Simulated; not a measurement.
Sb6Br: the effect of functional

The system is Sb6Br, a slab with vacuum.

```
Sb Br
1.0
     6.32000    0.00000    0.00000
     0.00000    6.32000    0.00000
     0.00000    0.00000   26.70400
Sb Br
12 2
Direct
  0.00000 0.00000 0.29958
  0.00000 0.50000 0.29958
  0.50000 0.00000 0.29958
  0.50000 0.50000 0.29958
  0.00000 0.00000 0.41791
  0.00000 0.50000 0.41791
  0.50000 0.00000 0.41791
  0.50000 0.50000 0.41791
  0.00000 0.00000 0.53625
  0.00000 0.50000 0.53625
  0.50000 0.00000 0.53625
  0.50000 0.50000 0.53625
  0.25000 0.75000 0.63736
  0.25000 0.75000 0.72663
```

The cell isn't the ideal one: Br2 (upright) over a hollow site of the (1 0 0) slab of Sb, cut from the database cell, not relaxed.

Alike in all runs:

```yaml
Program: an electronic-structure code
Task: relaxation of the atoms
Potentials_or_basis: built-in PAW
k_mesh: 4 × 4 × 1
Occupations: fermi-dirac, width 0.05 eV
Spin: no spin polarisation
```

Each run relaxes the cell or the atoms first.

```csv
functional,cutoff,largest force (eV/Å),work function (eV)
LDA,420 eV (not typed: the program's choice for these potentials),?,?
PBE,420 eV (not typed: the program's choice for these potentials),0.07,5.71
PBEsol,420 eV (not typed: the program's choice for these potentials),0.08,5.78
RPBE,420 eV (not typed: the program's choice for these potentials),0.06,5.56
revPBE,420 eV (not typed: the program's choice for these potentials),0.06,5.59
BLYP,420 eV (not typed: the program's choice for these potentials),0.02,5.68
r2SCAN,500 eV (not typed: the program's choice for these potentials),0.08,5.59
```

Problem. What does the run with functional LDA give?

Solution. Largest force 0.09 eV/Å; work function 5.93 eV.

Caveats: the PAW data sets come from PBE, with cores solved anew for the run's functional, which leaves a small shift of forces and pressure (some runs).

Wall times with 14 atoms in the input: PBEsol relaxation, 2.2 min; LDA relaxation, 2.2 min; RPBE relaxation, 2.6 min; PBE relaxation, 3.2 min; revPBE relaxation, 3.5 min; BLYP relaxation, 3.5 min; r2SCAN relaxation, 7 min. They ran on 4 threads of Arm Neoverse V2. Launch command: `dft run input.yaml --threads 4 --pin off --max-ram 11264MiB --backend cpu --events-out ev --progress --plain --runs-dir out`. This isn't a like-for-like benchmark. The hosts were shared, and the program was a development build.
